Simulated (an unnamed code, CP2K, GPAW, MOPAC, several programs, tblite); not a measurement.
**What cheap methods get right for HgO**

Aim: run HgO through methods of unlike cost and see what each gets.

Computed with MOPAC, tblite, CP2K, the unnamed code, GPAW (versions at each run) (no spin polarisation, static lattice; gaps from single points on the cell relaxed beforehand with r²SCAN+rVV10, unless a step's input says otherwise).

## Step 1: The system as given

Symmetry: P3_121, No. 152, trigonal system. The conventional cell has a = 3.567 Å, b = 3.567 Å, c = 8.743 Å, α = 90.00°, β = 90.00°, γ = 120.00°. Around Hg (site symmetry 2) lie 2 O at 2.04 Å. Around O (site symmetry 2) lie 2 Hg at 2.04 Å.

Coordinates:

```
CELL_PARAMETERS angstrom
3.56699 0.00000 0.00000
-1.78350 3.08910 0.00000
0.00000 0.00000 8.74350
ATOMIC_POSITIONS crystal
Hg 0.24153 0.24153 0.50000
Hg 0.00000 0.75847 0.16667
Hg 0.75847 0.00000 0.83333
O 0.53797 0.53797 0.00000
O 0.00000 0.46203 0.66667
O 0.46203 0.00000 0.33333
```

The structure type (database structure) is imposed and need not be the compound's stable one.

**Question.** The methods are PM6, PM7, GFN1-xTB (tblite), GFN2-xTB (tblite), PBE/DZVP, PBE/SZV, coarse PBE, GLLB-SC, PBE, r2SCAN. What gap does r2SCAN give on this cell, and which other methods (full PBE left aside) come nearest to r2SCAN and farthest in gap?

| quantity | value |
| --- | --- |
| r2SCAN | gap 1.59 eV |
| gap: nearest and farthest of the other methods | PBE/DZVP, coarse PBE (about 0.31 eV off); PM6 (+6.53 eV) |

What this shows: For the gap (full PBE left aside), PBE/DZVP, coarse PBE tie for nearest to r2SCAN; PM6 is farthest. A minimal basis or a coarse cutoff and mesh shifts results by its own error, so closeness to r2SCAN can be chance. Cluster runs see only the k-points that fold onto the zone centre, so their gaps can miss the band edges. GLLB-SC is compared with its derivative discontinuity added. No r2SCAN modulus is at hand, so moduli aren't ranked. CPU cost: r2SCAN, 52 s. r2SCAN is a yardstick, not the truth: it usually gives gaps below the measured ones. Spin-orbit coupling is left out throughout.

Hardware for the timed runs behind this: 1 to 2 threads of Arm Neoverse V2. The hosts were shared with other jobs. The unnamed code was a development build.
